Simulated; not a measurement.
What is wrong with this input? (CdHgTe₂)

The input below was meant for crystalline CdHgTe₂, with PBE, plane waves and PAW.

```yaml
crystal:
  lattice:
    - [2.3236307016, 1.341548811, 7.5833531998]
    - [-2.3236307016, 1.341548811, 7.5833531998]
    - [0.0, -2.6830976221, 7.5833531998]
  atoms:
    - { symbol: Cd, position: [0.0, 0.0, 22.7461] }
    - { symbol: Hg, position: [0.0, 0.0, 11.3752] }
    - { symbol: Te, position: [0.0, 0.0, 2.8396] }
    - { symbol: Te, position: [0.0, 0.0, 14.2266] }
basis:
  ecutwfc: 420
kpoints:
  mp_grid: { grid: [6, 6, 6] }
hamiltonian:
  xc: pbe
scf:
  occupations: { method: gaussian, width: 0.1 }
  max_iter: 65
output:
  forces: true
  stress: true
  eigenvalues: true
```

Command:

```bash
dft run input.yaml --threads 1 --pin off --max-ram 2560MiB --backend cpu --events-out ev --progress --plain --runs-dir out
```

From the log (HF is the Harris–Foulkes energy, dr2 the density residual in eV):

```text
basis.fft_grid_basis auto: the FFT boxes are laid along the combinations [[1, 0, -1], [0, 1, -1], [0, 0, 1]] of the cell's own vectors, 4.647, 4.647 and 8.044 Å long. The dense box has 32×32×54 points. Along the cell's own vectors, as sized, it would have 54×54×54, 2.85 times as many …
Pseudopotential: Cd, paw, valence charge 20, recommended cutoff 420 eV (normal)
Pseudopotential: Hg, paw, valence charge 20, recommended cutoff 420 eV (normal)
Pseudopotential: Te, paw, valence charge 16, recommended cutoff 420 eV (normal)
Crystal: 4 atoms, lattice volume = 141.836 Å³
Basis set: ecut = 420 eV, 2791 PW (Γ), FFT grids on a1−a3, a2−a3, a3, exchange–correlation on 64×64×108 points (8 copies of the dense FFT grid, shifted against one another)
Bands: 44, of which v1, the nominal top of the filled ones, is band 36 counted from 1 (35 counted from 0)
Symmetry: 2 space group operations
Space group: Cm (ITA 8), of the structure as read, at distance tolerance 5.2e-5 Å
k-points: 68 of 216 (time reversal used)
Initial density: superposition of atomic densities, corrected by the library's trained network
SCF iter   1: HF=-76851.470907 eV  Δρ=5.97e0  dr2=6.33e4
SCF iter   2: HF=-56851.203725 eV  Δρ=3.79e0  dr2=3.92e4
SCF iter   3: HF=-37255.530238 eV  Δρ=1.89e0  dr2=1.29e4
SCF iter   4: HF=-35096.757202 eV  Δρ=8.51e-1  dr2=1.65e3
   ...
automatic band count: iteration 8 solves 43 bands in place of 44: the levels show a gap, and the empty bands left out lie too high to hold charge; the band table lists the bands solved (type scf.n_extra_bands for more)
automatic band count: iteration 9 solves 44 bands in place of 43: the levels no longer show a gap clear of their residuals, so the SCF keeps every band
SCF iter  16: HF=-34580.591459 eV  Δρ=4.15e-5  dr2=3.32e-6
SCF iter  17: HF=-34580.591459 eV  Δρ=1.19e-5  dr2=1.44e-7
SCF iter  18: F=-34580.591459 eV  HF=-34580.591459 eV  Δρ=4.38e-6  dr2=2.90e-8
Error: refused after 18 iterations: one_centre_occupation = 2.22e0 (threshold 2.00e0); read on the Te atom at site 2 (counted from 0), in its partial waves of l = 0. The loop had accepted its state. The figure is how many electrons the atom's PAW partial-wave expansion lays in one spin orbital inside its sphere …
```

**Question.** What is the cause?
A. Cartesian positions typed as fractional ones
B. Lattice vectors converted from bohr twice
C. Spin-orbit coupling without non-collinear spin
D. A total moment locked at a wrong value
E. One k-point for a metal

**Answer.** A. The positions, taken modulo the cell, no longer form the crystal. The cure is fractional positions.

Mended input, as a difference (which also takes the mesh and iteration limit of the reference run):

```diff
 crystal:
   atoms:
-    - { symbol: Cd, position: [0.0, 0.0, 22.7461] }
-    - { symbol: Hg, position: [0.0, 0.0, 11.3752] }
-    - { symbol: Te, position: [0.0, 0.0, 2.8396] }
-    - { symbol: Te, position: [0.0, 0.0, 14.2266] }
+    - { symbol: Cd, position: [0.99982653, 0.99982653, 0.99982653] }
+    - { symbol: Hg, position: [0.50000908, 0.50000908, 0.50000908] }
+    - { symbol: Te, position: [0.12481884, 0.12481884, 0.12481884] }
+    - { symbol: Te, position: [0.62534555, 0.62534555, 0.62534555] }
 kpoints:
-  mp_grid: { grid: [6, 6, 6] }
+  mp_grid: { grid: [12, 12, 12] }
 scf:
-  max_iter: 65
```

Result of the mended run: a pressure of 1.09 GPa, a largest force of 0.023 eV/Å, no gap.

The mended run took 89 s on 1 thread of Intel(R) Xeon(R) Platinum 8488C (Sapphire Rapids), on a shared host, peak memory 1 GiB.

The bands only touch here, so at this level the crystal is a zero-gap semiconductor or semimetal, not an ordinary metal; spin–orbit coupling, left out, can open or move such a gap.